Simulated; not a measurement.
**ZrS: strain energy, fitted**

ZrS, Fm-3m, a = 5.166 Å. The structure is a COD entry; whether it is the stable form wasn't checked. The program: PBEsol, PAW, 420 eV, Γ-centred 14×14×10 mesh on 4 atoms, Gaussian smearing 0.10 eV; no spin polarisation. Series: strain along c alone, the other axes held, atoms fixed by symmetry; x is the strain in per cent. The axes a, b, c are those of the computed cell (3.653, 3.653, 5.166 Å), along [1 1 0], [-1 1 0], [0 0 1] of the cell named above. y is the free energy over the unstrained cell, V0 = 17.235 Å³/atom.

```
x (%) y (meV/atom)
 -3.0             ?
 -2.0          7.42
 -1.0          1.49
  0.0          0.00
  1.0          2.16
  2.0          7.34
  3.0         15.18
```

Task: Fit y = c2 x² + c3 x³ to the other rows, turn c2 into a modulus, and predict the missing energy.

Result: Least squares on the rows shown. y = 1.8020 x² − 0.032590 x³. In eV per unit strain² c2 is 18.02; this is C33 with relaxed ions (E = ½ C33 V0 ε²): 2 × 18.02 × 160.2 / (17.235) = 335 GPa. The unstrained cell keeps some stress along the strain, worth a slope of 0.46 meV/atom per %, which the form leaves out. With a term in x⁴ added, the coefficient of x² becomes 1.948, 8 % more, which shows how far this figure hangs on the form. At x = -3.0 the fit asked for gives 17.10 meV/atom. The run gave 18.52 meV/atom, so the fit is 1.42 meV/atom too low, 7.7 % of the span of the series, against an rms of 0.30 meV/atom on the fitted rows. The row lies outside the fitted range. With a term in x⁴ added, a fit to the same known rows predicts 15.32 meV/atom, further off still.

Cost: 7 of the runs behind this (PBEsol single point; inputs of 4 atoms) took 18 to 25 s of wall time each (median 19 s), on one thread of Arm Neoverse V1 or Arm Neoverse V2. Launch command: `dft run input.yaml --threads 1 --pin off --max-ram 2560MiB --backend cpu --events-out ev --progress --plain --runs-dir out`. The hosts were shared, so the times are rough. The program was a development build.
